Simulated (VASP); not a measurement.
## MgSe: single point with r2SCAN

Crystal: MgSe.

```
Mg Se
1.0
     0.00000    2.72550    2.72550
     2.72550    0.00000    2.72550
     2.72550    2.72550    0.00000
Mg Se
1 1
Direct
  0.99964 0.99707 0.00093
  0.50011 0.50090 0.49972
```

| Quantity | Value |
| --- | --- |
| Program | VASP 6.6.1 |
| Task | single point |
| Functional | r2SCAN |
| Potentials or basis | VASP PAW PBE potentials, release 64 (Mg, Se) |
| Cutoff | 520 eV |
| k mesh | 4 × 4 × 4 |
| Occupations | gaussian, width 0.01 eV |
| Spin | no spin polarisation |

The pressure is 0.9 GPa. The largest force is 0.032 eV/Å and the band gap on the k mesh is 2.44 eV, indirect (least direct gap 3.48 eV).

Forces on the atoms (eV/Å):
```
Mg   0.017 -0.005  0.027
Se  -0.017  0.005 -0.027
```

Levels at points of the mesh, in eV from the valence-band top:
```csv
k point,band 1,band 2,band 3,band 4,band 5,band 6,band 7,band 8
"(0.00, 0.00, 0.00)",-13.38,0.00,0.00,0.00,3.48,8.01,8.01,8.01
"(0.50, 0.00, 0.00)",-12.22,-4.99,-0.61,-0.61,4.51,6.69,6.69,9.64
"(0.00, 0.50, 0.00)",-12.22,-4.99,-0.61,-0.61,4.51,6.69,6.69,9.64
"(0.00, 0.00, 0.50)",-12.22,-4.99,-0.61,-0.61,4.51,6.69,6.69,9.64
"(0.50, 0.50, 0.50)",-12.22,-4.99,-0.61,-0.61,4.51,6.69,6.69,9.64
"(0.50, 0.50, 0.00)",-11.88,-4.33,-1.83,-1.83,2.44,4.51,12.85,13.27
"(0.00, 0.50, 0.50)",-11.88,-4.33,-1.83,-1.83,2.44,4.51,12.85,13.26
"(0.50, 0.00, 0.50)",-11.88,-4.33,-1.83,-1.83,2.44,4.51,12.85,13.26
```

Wall time 88 s on 1 thread of Intel(R) Xeon(R) Platinum 8488C (Sapphire Rapids), with other jobs on the host, peak memory 0.17 GiB.

Caveat: the k mesh is coarse (spacing up to 0.50 Å⁻¹), so the values aren't converged; the PAW data sets were made with another functional, which shifts forces and pressure a little. A k mesh can miss the band edges.
